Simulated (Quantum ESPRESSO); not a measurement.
Set up this calculation in Quantum ESPRESSO 7.5, as an ASE script.

```yaml
Task: single point
Functional: PBE
Potentials_or_basis: SSSP 1.3 efficiency PBE
Cutoff: 748 eV
Density_cutoff: 5987 eV
k_mesh: 7 × 7 × 4
Occupations: fermi-dirac, width 0.05 eV
Spin: no spin polarisation
Mixing_beta: 0.5
Most_SCF_iterations: 120
SCF_threshold: 1.2e-09 Ry
```

The structure of ZrGeS lies in ZrGeS.cif:

```cif
data_ZrGeS
_cell_length_a 3.62600000
_cell_length_b 3.62600000
_cell_length_c 8.01900000
_cell_angle_alpha 90.00000000
_cell_angle_beta 90.00000000
_cell_angle_gamma 90.00000000
_space_group_name_H-M_alt 'P1'
_space_group_name_Hall 'P 1'
_space_group_IT_number 1
loop_
_space_group_symop_operation_xyz
'x,y,z'
loop_
_atom_site_label
_atom_site_type_symbol
_atom_site_symmetry_multiplicity
_atom_site_Wyckoff_symbol
_atom_site_fract_x
_atom_site_fract_y
_atom_site_fract_z
_atom_site_occupancy
Zr1 Zr 1 a 0.5000000000 0.0000000000 0.7240000000 1
Zr2 Zr 1 a 0.0000000000 0.5000000000 0.2760000000 1
Ge1 Ge 1 a 0.5000000000 0.5000000000 0.0000000000 1
Ge2 Ge 1 a 0.0000000000 0.0000000000 0.0000000000 1
S1 S 1 a 0.5000000000 0.0000000000 0.3780000000 1
S2 S 1 a 0.0000000000 0.5000000000 0.6220000000 1
```

These files were run (other wordings do the same):

run.py

```python
import numpy as np
from ase.calculators.espresso import Espresso, EspressoProfile
from ase.io import read

atoms = read('ZrGeS.cif')

input_data = {
    'control': {'calculation': 'scf', 'prefix': 'pwscf', 'outdir': './tmp', 'tprnfor': True, 'tstress': True, 'disk_io': 'nowf'},
    'system': {'ecutwfc': 55.0, 'ecutrho': 440.0, 'nbnd': 43, 'occupations': 'smearing', 'smearing': 'fd', 'degauss': 0.00367493},
    'electrons': {'conv_thr': 1.2e-09, 'electron_maxstep': 120, 'mixing_beta': 0.5},
}
pseudopotentials = {'Ge': 'ge_pbe_v1.4.uspp.F.UPF', 'S': 's_pbe_v1.4.uspp.F.UPF', 'Zr': 'Zr_pbe_v1.uspp.F.UPF'}
profile = EspressoProfile(command='pw.x', pseudo_dir='pseudo')
dft = Espresso(profile=profile, input_data=input_data, pseudopotentials=pseudopotentials, kpts=(7, 7, 4), koffset=(0, 0, 0))
atoms.calc = dft

print(f'energy {atoms.get_potential_energy():.8f} eV')
print('forces (eV/A)')
print(np.round(atoms.get_forces(), 6))
print('stress (eV/A^3, Voigt)')
print(np.round(atoms.get_stress(), 8))
print(f'Fermi level {dft.get_fermi_level():.4f} eV')
```

Potentials or basis: SSSP 1.3 efficiency PBE.

Launch:

```bash
$ OMP_NUM_THREADS=1 python run.py
```

It gave:

```json
{
 "Pressure": "2.7 GPa",
 "Largest force": "0.115 eV/Å",
 "Band gap on the k mesh": "none (metal or under the smearing width)"
}
```

It took 2.2 min on 1 thread of Arm Neoverse V2, on a shared host, peak memory 0.52 GiB.
